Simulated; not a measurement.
LaSb: strain and displacement

```yaml
crystal:
  lattice:
    - [0.00000, 3.24500, 3.24500]
    - [3.24500, 0.00000, 3.24500]
    - [3.24500, 3.24500, 0.00000]
  atoms:
    - { symbol: La, position: [0.00000, 0.00000, 0.00000] }
    - { symbol: Sb, position: [0.50000, 0.50000, 0.50000] }
```

Atom numbers follow the list: La1, Sb2.

The cell is COD entry 1537613, as deposited and not checked against the literature; nothing was relaxed.

Spin–orbit coupling is left out, though it moves levels of the heavy atoms by tenths of an eV or more.

Method: DFT, PBE, all-electron LAPW, scalar-relativistic.

Settings: a Γ-centred 10×10×10 k mesh, Fermi–Dirac smearing of 0.05 eV, basis error target 1 meV/atom, no spin polarisation.

The unchanged cell is at 1.52 GPa.

In a metal, stresses and small energies carry noise from the k mesh.

x, y and z are the Cartesian axes of the cell as listed; fractional coordinates follow a strain, and an engineering shear is twice the off-diagonal strain component.

**Question.** One change gave: energy change +2 meV/atom; stress change (xx, yy, zz, yz, xz, xy) 0.64, 0.64, -1.19, 0.00, 0.00, 0.00 GPa, compression positive. Which change was it?
A. z strained by +1 % at fixed volume
B. z strained by -4 % at fixed volume
C. atom 2 (Sb) moved by (0.2000, 0.0000, 0.0000) Å

**Answer.** A. For z strained by -4 % at fixed volume: energy change +36 meV/atom; stress change (xx, yy, zz, yz, xz, xy) -2.31, -2.31, 6.33, 0.00, 0.00, 0.00 GPa, compression positive. For atom 2 (Sb) moved by (0.2000, 0.0000, 0.0000) Å: energy change +39 meV/atom; stress change (xx, yy, zz, yz, xz, xy) 2.32, -0.24, -0.24, 0.00, 0.00, 0.00 GPa, compression positive; change of the force on Sb2 (-0.846, 0.000, 0.000) eV/Å.

**Question.** What force constant does this one finite step give for Sb2 along its displacement (all its periodic images move with it)?

**Answer.** k = −ΔF·u/|u|² = 4.23 eV/Å², so the force pulls the atom back.

Run times: 4 timed runs behind this (inputs of 2 atoms) needed 22 to 52 s of wall time each, on one thread of Arm Neoverse V2 (where recorded). Launch command of the longest: `dft run input.yaml --threads 1 --pin off --max-ram 2048MiB --backend cpu --events-out ev --progress --plain --runs-dir out`. Some hosts were shared, so the times are rough. The program was a development build.
